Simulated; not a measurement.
The computed numbers are results of PBE, scalar-relativistic (collinear spin) in a plane-wave PAW code at 420 eV, Γ-centred 12×12×12 mesh, 0.05 eV Gaussian smearing; PAW files: the program's generated set soft_2.

A compound XNi2B2C has these computed properties.

```yaml
Space_group: I4/mmm (No. 139)
Conventional_cell: a = 3.527 Å, b = 3.527 Å, c = 10.377 Å, α = 90.00°, β = 90.00°, γ = 90.00°
Volume: 10.76 Å³/atom
Band_gap: zero (metallic)
Density_of_states_at_the_Fermi_level: about 0.5 states/(eV·atom)
Magnetic_state: non-magnetic
Site_spin_moments: none
Bader_charges: B 0.49; C -2.31; Ni -0.11; X 1.54 e
f_electrons_orthogonalised_atomic_orbitals: X 13.63
Formation_energy_from_the_elements_0_K_uncorrected: -0.44 eV/atom
Bulk_modulus_Birch–Murnaghan: 171 GPa
Pressure_derivative_B0′: 4.5
```

Sites: B on 4e, C on 2b, Ni on 4d, X on 2a.

**Question.** Which element is X?
A. Yb
B. Tm
C. Lu
D. Er

**Answer.** A. X is Yb, so the compound is YbNi2B2C.

The chain of runs began from a structure of the Materials Project database, expanded in volume; all values here are this work's own. Such entries can be computed or ordered models and not known phases.

Without a U the 4f levels of Yb lie too near the Fermi level, so their share of the states there, and what hangs on it, is overstated. No spin–orbit coupling, a notable omission for heavy elements. The run wasn't fully tested for a lower electronic state.

Timing: 8 of the runs behind this (inputs of 6 atoms) took 86 s to 2.1 min of wall time each (median 95 s), on 4 threads of Arm Neoverse V1. Launch command: `dft run input.yaml --threads 4 --pin off --max-ram 7168MiB --backend cpu --events-out ev --progress --plain --runs-dir out`. The hosts were shared with other jobs. The program was a development build.
